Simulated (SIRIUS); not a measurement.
# MgTe (Fm-3m) in SIRIUS: reference runs, part 3 of 4

SIRIUS 7.12.0.

## 6. Equation of state, PBEsol, 26.79 Å³/atom (volume scaled by 1.02)

The input, sirius.json:

```json
{
  "control": {
    "processing_unit": "cpu",
    "std_evp_solver_name": "lapack",
    "gen_evp_solver_name": "lapack",
    "verbosity": 2,
    "print_forces": false,
    "ortho_rf": true,
    "use_second_variation": true,
    "rmt_max": 3.0,
    "num_bands_to_print": 24,
    "save_wf": true
  },
  "parameters": {
    "electronic_structure_method": "full_potential_lapwlo",
    "xc_functionals": ["XC_GGA_X_PBE_SOL", "XC_GGA_C_PBE_SOL"],
    "core_relativity": "dirac",
    "valence_relativity": "iora",
    "num_fv_states": 24,
    "smearing": "fermi_dirac",
    "smearing_width": 0.0018374661,
    "pw_cutoff": 20,
    "gk_cutoff": 3.41,
    "lmax_apw": 10,
    "lmax_rho": 8,
    "lmax_pot": 8,
    "num_mag_dims": 0,
    "auto_rmt": 0,
    "ngridk": [8, 8, 8],
    "shiftk": [0, 0, 0],
    "num_dft_iter": 80,
    "energy_tol": 1e-07,
    "density_tol": 1e-05,
    "use_symmetry": true
  },
  "settings": {"tol_ne": 1e-10},
  "iterative_solver": {"type": "exact"},
  "mixer": {"type": "anderson", "beta": 0.5, "max_history": 8},
  "unit_cell": {
    "lattice_vectors": [[0.0, 5.6542127449, 5.6542127449], [5.6542127449, 0.0, 5.6542127449], [5.6542127449, 5.6542127449, 0.0]],
    "atom_types": ["Mg", "Te"],
    "atom_files": {"Mg": "Mg.json", "Te": "Te.json"},
    "atoms": {"Mg": [[0.0, 0.0, 0.0]], "Te": [[0.5, 0.5, 0.5]]}
  }
}
```

The input, Mg.json:

```json
{
  "name": "magnesium",
  "symbol": "Mg",
  "number": 12,
  "mass": 24.305,
  "rmin": 1e-06,
  "rmt": 2.29,
  "nrmt": 800,
  "rinf": 17.32,
  "core": "1s",
  "valence": [
    {"basis": [{"enu": -0.04, "dme": 0, "n": 0, "auto": 0}, {"enu": -0.04, "dme": 1, "n": 0, "auto": 0}]},
    {"l": 0, "n": 1, "basis": [{"enu": 0.06, "dme": 0, "n": 0, "auto": 0}]},
    {"l": 1, "n": 2, "basis": [{"enu": 0.06, "dme": 0, "n": 0, "auto": 0}]},
    {"l": 2, "n": 3, "basis": [{"enu": 0.06, "dme": 0, "n": 0, "auto": 0}]},
    {"l": 3, "n": 4, "basis": [{"enu": 0.06, "dme": 0, "n": 0, "auto": 0}]}
  ],
  "lo": [
    {"l": 0, "basis": [{"enu": 0.06, "dme": 0, "n": 0, "auto": 0}, {"enu": 0.06, "dme": 1, "n": 0, "auto": 0}]},
    {
      "l": 0,
      "basis": [{"enu": -2.6761, "dme": 0, "n": 2, "auto": 1}, {"enu": -2.6761, "dme": 1, "n": 2, "auto": 1}]
    },
    {
      "l": 0,
      "basis": [{"enu": -2.6761, "dme": 1, "n": 2, "auto": 1}, {"enu": 0.06, "dme": 0, "n": 0, "auto": 0}]
    },
    {"l": 0, "basis": [{"enu": 0.06, "dme": 0, "n": 0, "auto": 0}, {"enu": 3.111, "dme": 0, "n": 0, "auto": 0}]},
    {"l": 1, "basis": [{"enu": 0.06, "dme": 0, "n": 0, "auto": 0}, {"enu": 0.06, "dme": 1, "n": 0, "auto": 0}]},
    {
      "l": 1,
      "basis": [{"enu": -1.4816, "dme": 0, "n": 2, "auto": 1}, {"enu": -1.4816, "dme": 1, "n": 2, "auto": 1}]
    },
    {
      "l": 1,
      "basis": [{"enu": -1.4816, "dme": 1, "n": 2, "auto": 1}, {"enu": 0.06, "dme": 0, "n": 0, "auto": 0}]
    },
    {"l": 1, "basis": [{"enu": 0.06, "dme": 0, "n": 0, "auto": 0}, {"enu": 3.5687, "dme": 0, "n": 0, "auto": 0}]},
    {"l": 2, "basis": [{"enu": 0.06, "dme": 0, "n": 0, "auto": 0}, {"enu": 0.06, "dme": 1, "n": 0, "auto": 0}]},
    {"l": 2, "basis": [{"enu": 0.06, "dme": 1, "n": 0, "auto": 0}, {"enu": 0.06, "dme": 2, "n": 0, "auto": 0}]},
    {"l": 2, "basis": [{"enu": 0.06, "dme": 0, "n": 0, "auto": 0}, {"enu": 3.0348, "dme": 0, "n": 0, "auto": 0}]},
    {"l": 3, "basis": [{"enu": 0.06, "dme": 0, "n": 0, "auto": 0}, {"enu": 0.06, "dme": 1, "n": 0, "auto": 0}]}
  ],
  "free_atom": [... radial grid and density of the free atom, the start of the SCF ...]
}
```

The input, Te.json:

```json
{
  "name": "tellurium",
  "symbol": "Te",
  "number": 52,
  "mass": 127.6,
  "rmin": 1e-06,
  "rmt": 2.54,
  "nrmt": 800,
  "rinf": 14.28,
  "core": "1s2s2p3s3p3d",
  "valence": [
    {"basis": [{"enu": -0.04, "dme": 0, "n": 0, "auto": 0}, {"enu": -0.04, "dme": 1, "n": 0, "auto": 0}]},
    {"l": 0, "n": 1, "basis": [{"enu": -0.0591, "dme": 0, "n": 0, "auto": 0}]},
    {"l": 1, "n": 2, "basis": [{"enu": 0.06, "dme": 0, "n": 0, "auto": 0}]},
    {"l": 2, "n": 3, "basis": [{"enu": 0.06, "dme": 0, "n": 0, "auto": 0}]},
    {"l": 3, "n": 4, "basis": [{"enu": 0.06, "dme": 0, "n": 0, "auto": 0}]}
  ],
  "lo": [
    {
      "l": 0,
      "basis": [{"enu": -0.0591, "dme": 0, "n": 0, "auto": 0}, {"enu": -0.0591, "dme": 1, "n": 0, "auto": 0}]
    },
    {
      "l": 0,
      "basis": [{"enu": -5.7239, "dme": 0, "n": 4, "auto": 1}, {"enu": -5.7239, "dme": 1, "n": 4, "auto": 1}]
    },
    {
      "l": 0,
      "basis": [{"enu": -5.7239, "dme": 1, "n": 4, "auto": 1}, {"enu": -0.0591, "dme": 0, "n": 0, "auto": 0}]
    },
    {
      "l": 0,
      "basis": [{"enu": -0.0591, "dme": 0, "n": 0, "auto": 0}, {"enu": 2.4209, "dme": 0, "n": 0, "auto": 0}]
    },
    {"l": 1, "basis": [{"enu": 0.06, "dme": 0, "n": 0, "auto": 0}, {"enu": 0.06, "dme": 1, "n": 0, "auto": 0}]},
    {
      "l": 1,
      "basis": [{"enu": -3.906, "dme": 0, "n": 4, "auto": 1}, {"enu": -3.906, "dme": 1, "n": 4, "auto": 1}]
    },
    {"l": 1, "basis": [{"enu": -3.906, "dme": 1, "n": 4, "auto": 1}, {"enu": 0.06, "dme": 0, "n": 0, "auto": 0}]},
    {"l": 1, "basis": [{"enu": 0.06, "dme": 0, "n": 0, "auto": 0}, {"enu": 2.912, "dme": 0, "n": 0, "auto": 0}]},
    {"l": 2, "basis": [{"enu": 0.06, "dme": 0, "n": 0, "auto": 0}, {"enu": 0.06, "dme": 1, "n": 0, "auto": 0}]},
    {
      "l": 2,
      "basis": [{"enu": -1.2502, "dme": 0, "n": 4, "auto": 1}, {"enu": -1.2502, "dme": 1, "n": 4, "auto": 1}]
    },
    {
      "l": 2,
      "basis": [{"enu": -1.2502, "dme": 1, "n": 4, "auto": 1}, {"enu": 0.06, "dme": 0, "n": 0, "auto": 0}]
    },
    {"l": 2, "basis": [{"enu": 0.06, "dme": 0, "n": 0, "auto": 0}, {"enu": 3.284, "dme": 0, "n": 0, "auto": 0}]},
    {"l": 3, "basis": [{"enu": 0.06, "dme": 0, "n": 0, "auto": 0}, {"enu": 0.06, "dme": 1, "n": 0, "auto": 0}]},
    {"l": 3, "basis": [{"enu": 0.06, "dme": 0, "n": 0, "auto": 0}, {"enu": 2.757, "dme": 0, "n": 0, "auto": 0}]}
  ],
  "free_atom": [... radial grid and density of the free atom, the start of the SCF ...]
}
```

The input, sirius_start.json:

```json
{
  "control": {
    "processing_unit": "cpu",
    "std_evp_solver_name": "lapack",
    "gen_evp_solver_name": "lapack",
    "verbosity": 1,
    "print_forces": false,
    "ortho_rf": true,
    "use_second_variation": true,
    "rmt_max": 3.0,
    "num_bands_to_print": 24,
    "save_wf": false
  },
  "parameters": {
    "electronic_structure_method": "full_potential_lapwlo",
    "xc_functionals": ["XC_LDA_X", "XC_LDA_C_PW"],
    "core_relativity": "dirac",
    "valence_relativity": "iora",
    "num_fv_states": 24,
    "smearing": "fermi_dirac",
    "smearing_width": 0.0055123983,
    "pw_cutoff": 20,
    "gk_cutoff": 2.72,
    "lmax_apw": 10,
    "lmax_rho": 8,
    "lmax_pot": 8,
    "num_mag_dims": 0,
    "auto_rmt": 0,
    "ngridk": [3, 3, 3],
    "shiftk": [0, 0, 0],
    "num_dft_iter": 30,
    "energy_tol": 0.01,
    "density_tol": 0.05,
    "use_symmetry": true
  },
  "settings": {"tol_ne": 1e-10},
  "iterative_solver": {"type": "exact"},
  "mixer": {"type": "anderson", "beta": 0.5, "max_history": 8},
  "unit_cell": {
    "lattice_vectors": [[0.0, 5.6542127449, 5.6542127449], [5.6542127449, 0.0, 5.6542127449], [5.6542127449, 5.6542127449, 0.0]],
    "atom_types": ["Mg", "Te"],
    "atom_files": {"Mg": "Mg.json", "Te": "Te.json"},
    "atoms": {"Mg": [[0.0, 0.0, 0.0]], "Te": [[0.5, 0.5, 0.5]]}
  }
}
```

Potentials or basis: all-electron FP-LAPW, apw+lo standard.

Command:

```sh
> OMP_NUM_THREADS=1 sirius.scf --input=sirius_start.json --output=start.json
> OMP_NUM_THREADS=1 sirius.scf --input=sirius.json --output=output.json --task=1
```

The program printed:

```text
[info] SIRIUS version : 7.12.0
[info] number of MPI ranks           : 1
[info] MPI grid                      : 1 1
[info] maximum number of OMP threads : 1
[fft] FFT context for density and potential
[fft] =====================================
[fft]   plane wave cutoff                     : 20
[fft]   grid size                             : 54 54 54   total : 157464
[fft]   grid limits                           : -26 27   -26 27   -26 27
[fft]   number of G-vectors within the cutoff : 48767
[fft]   number of G-shells                    : 1275
[fft] FFT context for coarse grid
[fft] =====================================
[fft]   plane wave cutoff                     : 6.82
[fft]   grid size                             : 20 20 20   total : 8000
[fft]   grid limits                           : -9 10   -9 10   -9 10
[fft]   number of G-vectors within the cutoff : 1917
[fft]   number of G-shells                    : 75
[unit cell] lattice vectors
[unit cell]   a1 :       0.0000000000      5.6542127449      5.6542127449
[unit cell]   a2 :       5.6542127449      0.0000000000      5.6542127449
[unit cell]   a3 :       5.6542127449      5.6542127449      0.0000000000
[unit cell] reciprocal lattice vectors
[unit cell]   b1 :      -0.5556198175      0.5556198175      0.5556198175
[unit cell]   b2 :       0.5556198175     -0.5556198175      0.5556198175
[unit cell]   b3 :       0.5556198175      0.5556198175     -0.5556198175
[unit cell] unit cell volume :       361.53173987 [a.u.^3]
[unit cell] 1/sqrt(omega)    :         0.05259286
[unit cell] MT volume        :       118.94510866 (32.90%)
[unit cell] IT volume        :       242.58663121 (67.10%)
[unit cell] number of atom types : 2
[unit cell] type id : 0 symbol : Mg mt_radius :   2.290000 num_atoms : 1
[unit cell] type id : 1 symbol : Te mt_radius :   2.540000 num_atoms : 1
[unit cell] total number of atoms : 2
[... 371 lines left out ...]
[diagonalize] ik:   25   -5.664376   -3.829896   -3.829896   -3.829896   -2.635947   -1.420978   -1.420972   -1.420965   -1.163674   -1.163636   -1.163251   -1.163212   -1.163180   -0.218223    0.011061    0.043538    0.078091    0.241491    0.342745    0.364154    0.439979    0.489801    0.534955    0.609147
[diagonalize] ik:   26   -5.664376   -3.829896   -3.829896   -3.829896   -2.635947   -1.420979   -1.420971   -1.420963   -1.163668   -1.163642   -1.163232   -1.163230   -1.163181   -0.220296    0.010508    0.039787    0.090675    0.260848    0.328018    0.386919    0.415985    0.475037    0.505202    0.574820
[diagonalize] ik:   27   -5.664376   -3.829896   -3.829896   -3.829896   -2.635947   -1.420981   -1.420971   -1.420968   -1.163688   -1.163629   -1.163276   -1.163192   -1.163179   -0.216528    0.008965    0.062787    0.063903    0.207261    0.297990    0.416569    0.482419    0.518918    0.579236    0.596198
[diagonalize] ik:   28   -5.664376   -3.829897   -3.829897   -3.829897   -2.635948   -1.420980   -1.420980   -1.420977   -1.163688   -1.163648   -1.163257   -1.163257   -1.163189   -0.215854    0.031977    0.031977    0.049495    0.266100    0.339896    0.381488    0.381488    0.542349    0.542349    0.613379
[generate_core_charge_density] atom class : 0
[generate_core_charge_density]   n,l,k : 1 0 1  energy :         -45.89370684
[generate_core_charge_density] atom class : 1
[generate_core_charge_density]   n,l,k : 1 0 1  energy :       -1160.64103087
[generate_core_charge_density]   n,l,k : 2 0 1  energy :        -177.64381126
[generate_core_charge_density]   n,l,k : 2 1 1  energy :        -166.44057970
[generate_core_charge_density]   n,l,k : 2 1 2  energy :        -156.35973398
[generate_core_charge_density]   n,l,k : 3 0 1  energy :         -35.05763374
[generate_core_charge_density]   n,l,k : 3 1 1  energy :         -30.45042853
[generate_core_charge_density]   n,l,k : 3 1 2  energy :         -28.57149695
[generate_core_charge_density]   n,l,k : 3 2 2  energy :         -20.43793205
[generate_core_charge_density]   n,l,k : 3 2 3  energy :         -20.04481269
[... 23 lines left out ...]
[find] valence_eval_sum               :     -59.68949183
[find] core_eval_sum                  :   -4173.79336449
[find] kinetic energy                 :    7381.44172004
[find] enuc                           :   -8502.98456408
[find] <rho|V^{XC}>                   :    -248.68044068
[find] <rho|E^{XC}>                   :    -189.25380744
[find] <mag|B^{XC}>                   :       0.00000000
[find] <rho|V^{H}>                    :  -11366.24413569
[find] smearing (-TS)                 :      -0.00000685
[find] SCF correction                 :       0.00001370
[find] Total energy                   :   -6993.91870563 (Ha),  -13987.83741126 (Ry)
[find] Free energy (E-TS)             :   -6993.91871248 (Ha),  -13987.83742496 (Ry)
[find] band gap (eV)                  :       0.43187582
[find] Efermi                         :       0.15957921
[find] iteration : 7, RMS (target) : 6.9934e-07 (1.0000e-05) , energy difference (target) : -1.3590e-08 (1.0000e-07)
[find] converged after 8 SCF iterations!
[find] Charges and magnetic moments
[find] --------------------------------------------------------------------------------
[find] atom      charge    core leakage
[find] --------------------------------------------------------------------------------
[find]    0   10.459294    0.000000e+00
[find]    1   49.893064    8.298337e-12
[find] total core leakage    : 8.29833673e-12
[find] interstitial charge   : 3.647640
[find] total charge          : 63.999998
[find] Energy
[find] --------------------------------------------------------------------------------
[find] valence_eval_sum               :     -59.68949183
[find] core_eval_sum                  :   -4173.79336449
[find] kinetic energy                 :    7381.44172004
[find] enuc                           :   -8502.98456408
[find] <rho|V^{XC}>                   :    -248.68044068
[find] <rho|E^{XC}>                   :    -189.25380744
[find] <mag|B^{XC}>                   :       0.00000000
[find] <rho|V^{H}>                    :  -11366.24413569
[find] smearing (-TS)                 :      -0.00000685
[find] SCF correction                 :       0.00001370
[find] Total energy                   :   -6993.91870563 (Ha),  -13987.83741126 (Ry)
[find] Free energy (E-TS)             :   -6993.91871248 (Ha),  -13987.83742496 (Ry)
[find] band gap (eV)                  :       0.43187582
[find] Efermi                         :       0.15957921
```

Wall time 55 s (1 thread of Arm Neoverse V1, shared host); peak memory 0.47 GiB.

Results:

```yaml
Free_energy: -190314.2235 eV
Band_gap_on_the_k_mesh: 0.43 eV, indirect (least direct gap 2.00 eV)
All_electrons_inside_the_program's_atomic_spheres: Te 49.89; Mg 10.46 (radii Mg 2.29, Te 2.54 bohr)
```

Caveat: spin-orbit coupling is left out, which moves the levels of the heavy elements.

## 7. Equation of state, PBEsol, 27.31 Å³/atom (volume scaled by 1.04)

sirius.json: that of step 6 with these lines changed.

```diff
@@ -39,3 +39,3 @@
   "unit_cell": {
-    "lattice_vectors": [[0.0, 5.6542127449, 5.6542127449], [5.6542127449, 0.0, 5.6542127449], [5.6542127449, 5.6542127449, 0.0]],
+    "lattice_vectors": [[0.0, 5.6909294409, 5.6909294409], [5.6909294409, 0.0, 5.6909294409], [5.6909294409, 5.6909294409, 0.0]],
     "atom_types": ["Mg", "Te"],
```

Mg.json is that of step 6.

Te.json is that of step 6.

sirius_start.json: that of step 6 with these lines changed.

```diff
@@ -39,3 +39,3 @@
   "unit_cell": {
-    "lattice_vectors": [[0.0, 5.6542127449, 5.6542127449], [5.6542127449, 0.0, 5.6542127449], [5.6542127449, 5.6542127449, 0.0]],
+    "lattice_vectors": [[0.0, 5.6909294409, 5.6909294409], [5.6909294409, 0.0, 5.6909294409], [5.6909294409, 5.6909294409, 0.0]],
     "atom_types": ["Mg", "Te"],
```

Command:

```sh
> OMP_NUM_THREADS=1 sirius.scf --input=sirius_start.json --output=start.json
> OMP_NUM_THREADS=1 sirius.scf --input=sirius.json --output=output.json --task=1
```

It took 56 s on 1 thread of Arm Neoverse V1, shared host; peak memory 0.47 GiB.

Results (log left out):

| Property | Result |
| --- | --- |
| Free energy | -190314.2090 eV |
| Band gap on the k mesh | 0.42 eV, indirect (least direct gap 1.88 eV) |
| All electrons inside the program's atomic spheres | Te 49.88; Mg 10.45 (radii Mg 2.29, Te 2.54 bohr) |

Caveat: spin-orbit coupling is left out, which moves the levels of the heavy elements.

[end of part 3 of 4]
